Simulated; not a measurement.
ZnNi: levels along high-symmetry lines

```
Zn Ni
1.0
     2.90830    0.00000    0.00000
     0.00000    2.90830    0.00000
     0.00000    0.00000    2.90830
Zn Ni
1 1
Cartesian
  1.4542 1.4542 1.4542
  0.0000 0.0000 0.0000
```

Atom numbers follow the list: Zn1, Ni2.

The geometry is COD entry 1523806, unchecked; take it as a test cell. It is an old determination, and later ones may differ.

Other magnetic orders may lie lower; this is the state that the run reached.

Theory: DFT, r2SCAN, all-electron LAPW, scalar-relativistic.

The runs use a Γ-centred 13×13×13 k mesh, Fermi–Dirac smearing of 0.05 eV, basis error target 0.5 meV/atom, spin-polarised from start moments Ni2 1.5 μB, ending with a cell moment of 0.19 μB.

Points in fractions of the reciprocal vectors of this cell: Γ (0, 0, 0), X (0, 0.5, 0), M (0.5, 0.5, 0), R (0.5, 0.5, 0.5). The path joins them by straight lines in the order Γ–X–M–Γ–R–X–R–M; legs that retrace an earlier one aren't tabulated. Energies are in eV from the Fermi level.

Question: List the spin-up levels at X between -20 and 5.5 eV.

Answer: -7.81, -7.55, -7.19 (×2), -6.92, -5.75, -4.84, -2.55, -1.84 (×2), -1.17, -0.43.

Question: List the spin-down levels at Γ between -20 and 5.5 eV.

Answer: -10.41, -7.80 (×2), -7.01 (×3), -1.98 (×2), -0.96 (×3).

Question: List the spin-up levels at M between -20 and 5.5 eV.

Answer: -7.97, -7.66, -7.28 (×2), -6.70, -3.88, -2.20, -1.44 (×2), -1.34 (×2), -0.94, 3.43, 3.76.

Question: What is the band gap?

Answer: none: bands cross the Fermi level, a metal.

Time and hardware: the run behind this (2 atoms in its input) needed 45 s of wall time on one thread (processor not recorded). The program was a development build.
